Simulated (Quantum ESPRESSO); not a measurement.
A run of Quantum ESPRESSO 7.5:

The input pw.in:

```
&CONTROL
  calculation = 'scf'
  prefix = 'pwscf'
  outdir = './tmp'
  pseudo_dir = './pseudo'
  tprnfor = .true.
  disk_io = 'nowf'
/
&SYSTEM
  ibrav = 0
  nat = 2
  ntyp = 2
  ecutwfc = 88
  nbnd = 12
  input_dft = 'pbe0'
  occupations = 'fixed'
  nqx1 = 3
  nqx2 = 3
  nqx3 = 3
  ecutfock = 176
  exx_fraction = 0.1532
/
&ELECTRONS
  conv_thr = 1d-07
  electron_maxstep = 120
  mixing_beta = 0.5
  adaptive_thr = .true.
/
ATOMIC_SPECIES
Y     88.9058 Y_ONCV_PBE-1.2.upf
N     14.0070 N_ONCV_PBE-1.2.upf
CELL_PARAMETERS angstrom
   0.0000000000    2.6479930000    2.6479930000
   2.6479930000    0.0000000000    2.6479930000
   2.6479930000    2.6479930000    0.0000000000
ATOMIC_POSITIONS crystal
Y      0.0000000000    0.0000000000    0.0000000000
N      0.2500000000    0.2500000000    0.2500000000
K_POINTS automatic
6 6 6 0 0 0
```

Potentials or basis: SG15 PBE 1.2.

Command:

```bash
$ OMP_NUM_THREADS=1 pw.x -in pw.in > pw.out
```

Hardware: 1 thread of Arm Neoverse V1, with other jobs on the host.

**Question.** Estimate the wall time of this run.

**Answer.** Wall time 4.7 min on 1 thread of Arm Neoverse V1 (shared host), peak memory 1 GiB. Counts: scf iterations 16, k pools 1, bands 12, k points 16, g dense 27941.
